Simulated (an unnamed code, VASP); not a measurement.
This is a calculation of ZnSe (Stilleite) for VASP 6.6.1.

INCAR

```
PREC = Accurate ; ENCUT = 520
EDIFF = 1E-6 ; ISMEAR = -1
SIGMA = 0.05 ; LREAL = False
LASPH = True ; NELM = 60
ALGO = Normal ; ISIF = 2
LWAVE = False ; LCHARG = False
GGA = PE ; IVDW = 13
NBANDS = 16
```

Contents of KPOINTS:

```
regular mesh
0
Gamma
  8 8 8
```

File POSCAR:

```
ZnSe
1.0
    0.0000000000      2.8893788162      2.8893788162
    2.8893788162      0.0000000000      2.8893788162
    2.8893788162      2.8893788162      0.0000000000
Se Zn
1 1
Direct
    0.7500000000      0.7500000000      0.7500000000
    0.0000000000      0.0000000000      0.0000000000
```

Potentials or basis: VASP PAW PBE potentials, release 64 (Se, Zn).

Run with:

```console
$ cat potpaw_PBE.64/Se/POTCAR potpaw_PBE.64/Zn/POTCAR > POTCAR
$ mpirun -np 1 vasp_std > vasp.out
```

Q: Translate it to the unnamed code. Potentials there: unnamed-code PAW.

A: As run (the cutoff follows the program's own potentials):

The input input.yaml:

```yaml
crystal:
  lattice:
    - [0.0, 2.8893788162, 2.8893788162]
    - [2.8893788162, 0.0, 2.8893788162]
    - [2.8893788162, 2.8893788162, 0.0]
  atoms:
    - { symbol: Se, position: [0.75, 0.75, 0.75] }
    - { symbol: Zn, position: [0.0, 0.0, 0.0] }
hamiltonian:
  xc: pbe
  pseudopotentials: { kind: paw }
  dispersion: d4
kpoints:
  mp_grid: { grid: [8, 8, 8] }
scf:
  occupations: { method: fermi_dirac, width: 0.05 }
output:
  forces: true
  stress: true
  eigenvalues: true
```

Potentials or basis: unnamed-code PAW.

Launch:

```sh
$ dft run input.yaml --threads 2 --pin off --max-ram 5120MiB --backend cpu --events-out ev --progress --plain --runs-dir out
```

Both were run:

|  | VASP | unnamed code | unnamed code less VASP |
| --- | --- | --- | --- |
| gap on the k mesh at the Fermi level (eV) | 1.06 | 1.06 | 0.000 |
| least direct gap on the mesh (eV) | 1.06 | 1.06 | 0.000 |
| pressure (GPa) | -3.3 | -3.4 | -0.19 |
| dispersion energy (meV/atom) | -297.5 | -297.6 | -0.14 |

The two sets of potentials don't hold the same shells in valence.

Expect the measured gap to be larger: semilocal functionals such as PBE lack the derivative discontinuity.

Cost of the runs:

|  | VASP | unnamed code |
| --- | --- | --- |
| wall time | not given | 8.7 s |
| run on | 1 core | 2 threads |
| processor | Intel Xeon Platinum 8375C (Ice Lake) | Intel Xeon at 2.5 GHz (Skylake/Cascade Lake) |
| launch command | `mpirun -np 1 vasp_std > vasp.out` | `dft run input.yaml --threads 2 --pin off --max-ram 5120MiB --backend cpu --events-out ev --progress --plain --runs-dir out` |

Each run was timed once on a shared host, so it is rough. A time includes anything else that the run computed. The unnamed code was a development build.
